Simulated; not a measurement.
# SnSeS under changes of volume

One of the cells (25.975 Å³/atom); the others are scaled copies at fixed shape and fractional positions:

```
Sn Se S
1.0
     3.76020    0.00000    0.00000
    -1.88010    3.25643    0.00000
     0.00000    0.00000    6.36403
Sn Se S
1 1 1
Direct
  0.33333 0.66667 0.00765
  0.00000 0.00000 0.75771
  0.66667 0.33333 0.23464
```

The cell comes from a database or a generator and needn't be the stable form of this composition.

```yaml
Program: an electronic-structure code
Functional: PBEsol
Potentials_or_basis: all-electron LAPW, scalar-relativistic
Cutoff: 257 eV (chosen from the basis error)
Basis_error_allowed: 0.001 eV/atom
k_mesh: 8 × 8 × 4
Occupations: fermi-dirac, width 0.05 eV
Spin: no spin polarisation
```

| volume (Å³/atom) | energy over the lowest point (meV/atom) | pressure (GPa) | gap on the mesh (eV) | largest force (eV/Å) |
| --- | --- | --- | --- | --- |
| 24.417 | 14.50 | 3.9 | 1.04 | 0.703 |
| 24.936 | 4.59 | 2.2 | 1.00 | 0.463 |
| 25.456 | 0.00 | 0.7 | 0.96 | 0.244 |
| 25.975 | 0.16 | -0.7 | 0.93 | 0.049 |
| 26.495 | 4.54 | -1.9 | 0.89 | 0.143 |
| 27.015 | 12.67 | -3.0 | 0.86 | 0.313 |
| 27.534 | ? | ? | ? | ? |

**Question.** What does the run at 27.534 Å³/atom give?

**Answer.** Energy over the lowest point 24.15 meV/atom; pressure -4.0 GPa; gap on the mesh 0.83 eV; largest force 0.469 eV/Å.

Worked out: A Birch-Murnaghan fit of order 3 (a polynomial in V^(-2/3)) to the other rows has its minimum at 25.69 Å³/atom with B0 = V·E''(V) = 68 GPa and B' = 4.8 at fixed shape and positions, which overstates the stiffness. It gives 24.11 meV/atom at 27.534 Å³/atom, against the run's 24.15, and -dE/dV = -4.0 GPa, against -4.0. A straight line through the other rows of the gap, of slope -1.78 eV per unit of ln V, extrapolates to 0.82 eV, against the run's 0.83.

Energies are extrapolated to zero smearing.

Caveats: spin-orbit coupling is left out, which moves the levels of the heavy elements; this functional lacks dispersion, which binds the layers, so the pressure and a relaxed spacing across them are unreliable.

A mesh can miss the band edges.

Run times: 7 timed runs behind this (PBEsol single point; inputs of 3 atoms) took 21 s of wall time each, on 2 threads of Arm Neoverse V1. Launch command: `dft run input.yaml --threads 2 --pin off --max-ram 8192MiB --backend cpu --events-out ev --progress --plain --runs-dir out`. The hosts were shared, and the program was a development build.
